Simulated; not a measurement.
TiRh:

```
CELL_PARAMETERS angstrom
3.11520 0.00000 0.00000
0.00000 3.11520 0.00000
0.00000 0.00000 3.11520
ATOMIC_POSITIONS crystal
Rh 0.00000 0.00000 0.00000
Ti 0.50000 0.50000 0.50000
```

The cell comes from a database or a generator and needn't be the stable form of this composition.

| Property | Result |
| --- | --- |
| Program | unnamed code |
| Task | relaxation of cell and atoms |
| Functional | PBE |
| Dispersion | D3(BJ) |
| Potentials or basis | built-in PAW |
| Cutoff | 420 eV (not typed: the program's choice for these potentials) |
| k mesh | 9 × 9 × 9 |
| Occupations | fermi-dirac, width 0.05 eV |
| Spin | no spin polarisation |

At the start: volume 15.12 Å³/atom.

Q: Where does the relaxation end?

A: It ends after 5 steps and the volume is 14.49 Å³/atom (-4.2 %); space group Pm-3m (No. 221, to 0.05 Å).

The path:
| step | energy change (eV) | largest force (eV/Å) | volume (Å³) |
| --- | --- | --- | --- |
| 1 | 0.0000 | 0.0000 | 30.23 |
| 2 | -0.0048 | 0.0000 | 27.88 |
| 3 | -0.0326 | 0.0000 | 29.06 |
| 4 | -0.0327 | 0.0000 | 28.98 |
| 5 | -0.0322 | 0.0000 | 28.98 |

Final structure:
```
Rh Ti
1.0
     3.07150    0.00000    0.00000
     0.00000    3.07150    0.00000
     0.00000    0.00000    3.07150
Rh Ti
1 1
Direct
  0.00000 0.00000 0.00000
  0.50000 0.50000 0.50000
```

Caveat: the plane-wave basis is chosen anew once the cell has moved, so the energies of steps on either side of that aren't comparable; pairwise dispersion overbinds metals, which lowers pressure and volume.

Cost: the PBE+D3(BJ) cell relaxation behind this (2 atoms in its input) took 3.4 s of wall time on 2 threads of Intel Xeon Platinum 8488C (Sapphire Rapids), with a peak memory of 0.33 GiB. Launch command: `dft run input.yaml --threads 2 --pin off --max-ram 5632MiB --backend cpu --events-out ev --progress --plain --runs-dir out`. The host was shared, and the program was a development build.
